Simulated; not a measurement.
# Charge transition levels of the W vacancy in WSe$_{2}$, term by term

All numbers below come from DFT PBE+D3(BJ), scalar-relativistic, plane waves, PAW. Run with 420 eV cutoff, 2×2×2 k-mesh, Gaussian smearing of 0.01 eV, collinear spin.

Host crystal, relaxed:

```
W Se
1.0
     3.27904    0.00000    0.00000
    -1.63952    2.83973    0.00000
     0.00000    0.00000   12.79282
W Se
2 4
Cartesian
  1.6395 0.9466 3.1984
  0.0000 1.8932 9.5944
  0.0000 1.8932 4.8827
  1.6395 0.9466 11.2787
  0.0000 1.8932 1.5141
  1.6395 0.9466 7.9101
```

The W vacancy was set at (0.667, 0.333, 0.250) of the host cell, in a supercell of 42 sites (834 Å³), relaxed at fixed cell in each charge q. The host's Kohn–Sham gap is 0.87 eV and its static dielectric constant 13.2 (mean). For each charge: the supercell's free energy over the neutral one with q electrons exchanged at the valence band top, F(q) − F(0) + qE_v; the image-charge term; and the term that aligns the potential far from the defect with the host's.

Spin-orbit coupling is left out, which matters for the bands and energies of heavy elements.

| q | F(q) − F(0) + qE_v (eV) | image charge (eV) | alignment (eV) |
| --- | --- | --- | --- |
| 0 | 0.000 | 0.000 | 0.000 |
| -1 | -0.461 | 0.127 | 0.606 |
| -2 | -0.734 | 0.509 | 1.042 |
| -3 | -0.762 | 1.145 | 1.419 |

Question: Add the terms and find the levels between neighbouring charges, ε(q/q′) = [A(q′) − A(q)]/(q − q′), with and without the two corrections.

Answer: A(q): 0.000 eV for 0, 0.273 eV for -1, 0.816 eV for -2, 1.802 eV for -3.
```csv
level,corrected (eV over E_v),uncorrected (eV)
(0/-1),0.27,-0.46
(-1/-2),0.54,-0.27
(-2/-3),0.99,-0.03
```

As a check, a point charge in a simple cubic cell of this volume has q²αe²/(2εL) = 0.164 q² eV (e² = 14.40 eV Å, α = 2.837, L = 9.41 Å); the shape of the real cell and the anisotropy of ε can change it somewhat. The term grows as q², so it pushes donor levels down and acceptor levels up.

Question: Which of these charges is lowest with the Fermi level at the valence band top, at mid-gap and at the conduction band bottom?

Answer: The line A(q) + qE_F that lies lowest gives the charge: 0 at E_F = 0.00 eV, -1 at E_F = 0.44 eV, -2 at E_F = 0.87 eV. (-2/-3) falls outside this Kohn–Sham gap, so the change of charge isn't reached within it; the real gap is usually wider and may hold a localised level, while a level that comes from a carrier in the host's bands only marks the band edge and moves with it. In charge -1, -2, -3 the cell has partly filled levels, from a carrier spread over the host's bands, a defect level that the small cell broadens into a band, or a degenerate defect level that the symmetric start can't split, so the levels beside it are doubtful. In charge -3 the extra carrier may sit in the host's bands, sampled away from their edge; a term of -0.11 eV would put the level beside it at that edge (it also undoes corrections that don't apply to a spread carrier) and isn't included above. Charges beyond those computed could lie lower near the band edges.

Question: The neutral defect forms at 5.39 eV with atoms taken from and returned to the elements. What are the formation energies at those three Fermi levels, and what share of sites would hold the defect at 1200 K with E_F at mid-gap, if the host still stood at that temperature?

Answer: E_f = E_f(0) + A(q) + qE_F = 5.39, 5.23, 4.47 eV. In the dilute limit the share is exp(−E_f/k_BT) = exp(−5.230/0.1034) = 1.1×10⁻²², leaving out degeneracy and vibrational entropy. This is the W-rich limit; a poorer supply of W lowers E_f, in a binary host by up to its heat of formation per W atom. The small cell and the narrow Kohn–Sham gap leave errors of tenths of an eV or more, which change the share by orders of magnitude.

The corrections decide where the levels appear: without them all three lie below the valence band top, and with them the first two move into the gap. Alignment contributes more than the image charge to the first two steps, while the image charge dominates the third, so the apparent depth of the acceptor reflects the electrostatic treatment as much as the vacancy's own electronic structure. Acceptor behaviour is chemically reasonable, since removing W takes away the electrons that filled the bonding states with Se and leaves Se 4p and neighbouring W 5d states able to accept charge. Repulsion between added electrons would raise successive levels, but the values here don't establish an intrinsic spacing or a deep acceptor.

The high formation energy of the neutral vacancy fits the loss of several strong, largely covalent W–Se bonds. At the stated chemical potentials, equilibrium alone would leave virtually no such vacancies, which suggests that an appreciable population would more likely come from growth kinetics or irradiation.

Wall-clock times, where recorded: PBE+D3(BJ) cell relaxation, 6.8 s on one thread (processor not recorded); PBE+D3(BJ) single point (42 atoms), 11 s on 4 threads of Intel Xeon 6975P-C (Granite Rapids); PBE+D3(BJ) relaxation (3 runs, 41 to 42 atoms), 11 to 14 min each on 4 threads of Arm Neoverse V1. Launch command of the longest: `dft run input.yaml --threads 4 --pin off --max-ram 10240MiB --backend cpu --events-out ev --progress --plain --runs-dir out`. The times give a sense of scale, and aren't a controlled comparison. Some machines were shared, so the times are rough. The program was a development build.
